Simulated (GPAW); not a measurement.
The system is MoS2.

```xyz
3
Lattice="3.2275 0.0000 0.0000 -1.6137 2.7951 0.0000 0.0000 0.0000 6.3125" Properties=species:S:1:pos:R:3 pbc="T T T"
Mo    0.0000    0.0000    3.1562
S     1.6137    0.9317    4.7008
S     0.0000    1.8634    1.6117
```

Measurements of this composition are mostly on another form, of space group No. 194.

* Program: GPAW 26.7.0
* Task: relaxation of cell and atoms
* Functional: PBEsol
* Potentials or basis: PAW data sets generated in the run's folder for this functional
* Cutoff: 600 eV
* Basis: pw
* k mesh: 9 × 9 × 4
* Occupations: fermi-dirac, width 0.05 eV
* Spin: no spin polarisation

At the start: pressure -3.5 GPa; volume 18.98 Å³/atom.

Task: Where does the relaxation end?

Result: Over 14 steps the energy falls by 18.0 meV/atom and the volume is 17.29 Å³/atom (-8.9 %); space group P-3m1 (No. 164, to 0.05 Å).

The path:
| step | energy change (eV) | largest force (eV/Å) | pressure (GPa) | volume (Å³) |
| --- | --- | --- | --- | --- |
| 1 | 0.0000 | 0.0198 | -3.53 | 56.94 |
| 2 | -0.0084 | 0.0948 | -2.82 | 56.61 |
| 3 | -0.0344 | 0.4110 | 0.89 | 54.71 |
| 4 | -0.0404 | 0.3629 | 1.09 | 54.33 |
| 5 | -0.0499 | 0.0807 | 0.29 | 53.66 |
| 6 | -0.0502 | 0.0236 | -0.04 | 53.66 |
| 7 | -0.0502 | 0.0118 | -0.13 | 53.67 |
| 8 | -0.0504 | 0.0129 | -0.33 | 53.67 |
| 9 | -0.0507 | 0.0428 | -0.58 | 53.62 |
| 10 | -0.0514 | 0.0864 | -0.92 | 53.36 |
| 11 | -0.0524 | 0.1186 | -1.12 | 52.76 |
| 12 | -0.0532 | 0.0978 | -0.82 | 52.09 |
| 13 | -0.0537 | 0.0398 | -0.30 | 51.85 |
| 14 | -0.0539 | 0.0003 | 0.00 | 51.88 |

Final structure:
```xyz
3
Lattice="3.1483 0.0000 0.0000 -1.5741 2.7265 0.0000 0.0000 0.0000 6.0442" Properties=species:S:1:pos:R:3 pbc="T T T"
Mo    0.0000    0.0000    3.0221
S     1.5741    0.9088    4.6020
S     0.0000    1.8177    1.4422
```

Caveat: the real-space grid changes only in steps as the cell moves; this functional lacks dispersion, which binds the layers, so the pressure and a relaxed spacing across them are unreliable.

Time and hardware: the PBEsol cell relaxation behind this (3 atoms in its input) took 2.9 min on one thread of AMD EPYC 9R45 (Zen 5). The host was shared with other jobs, which can slow a run.
